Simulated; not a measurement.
# One structure type, 3 elements: H8PdN2Cl6, H8PtN2Cl6, SnH8N2Cl6

All values are calculated (DFT, r2SCAN, plane waves and PAW, scalar-relativistic, 500 eV cutoff), not measured. The cells come from the Materials Project (computed, not necessarily observed phases), with the atoms as given. Forces reach 0.4 eV/Å in them. Spin–orbit coupling is left out, which moves gradients at and beside heavy atoms (Pt) by some per cent and at some sites by far more. All compounds take space group Fm-3m with the same Wyckoff sites and nearly the same cell shape, and differ in the element M (Pd, Pt, Sn). Sites are named by their Wyckoff letter. V_zz in 10²¹ V/m².

```json
{"M": "Pd", "compound": "H8PdN2Cl6", "source": "MP", "cell edges (Å)": "9.764", "first shell of Cl on e": "1 Pd at 2.33 Å", "Cl on e: V_zz (η)": "27.0 (0.00)", "H on f: V_zz (η)": "3.13 (0.00)"}
{"M": "Pt", "compound": "H8PtN2Cl6", "source": "MP", "cell edges (Å)": "10.012", "first shell of Cl on e": "1 Pt at 2.35 Å", "Cl on e: V_zz (η)": "?", "H on f: V_zz (η)": "?"}
{"M": "Sn", "compound": "SnH8N2Cl6", "source": "MP", "cell edges (Å)": "10.137", "first shell of Cl on e": "1 Sn at 2.44 Å", "Cl on e: V_zz (η)": "15.62 (0.00)", "H on f: V_zz (η)": "3.17 (0.00)"}
```

**Question.** Estimate the values withheld for H8PtN2Cl6.

**Answer.** Cl on e: 27.3 (0.00); H on f: 2.96 (0.00).

Timing: 3 timed runs behind this (inputs of 17 atoms) took 26 to 33 s of wall time each, on one thread of Arm Neoverse V1 or Arm Neoverse V2 (where recorded). Launch command: `dft run input.yaml --threads 1 --pin off --max-ram 2560MiB --backend cpu --events-out ev --progress --plain --runs-dir out`. Some hosts were shared, so the times are rough. The program was a development build.
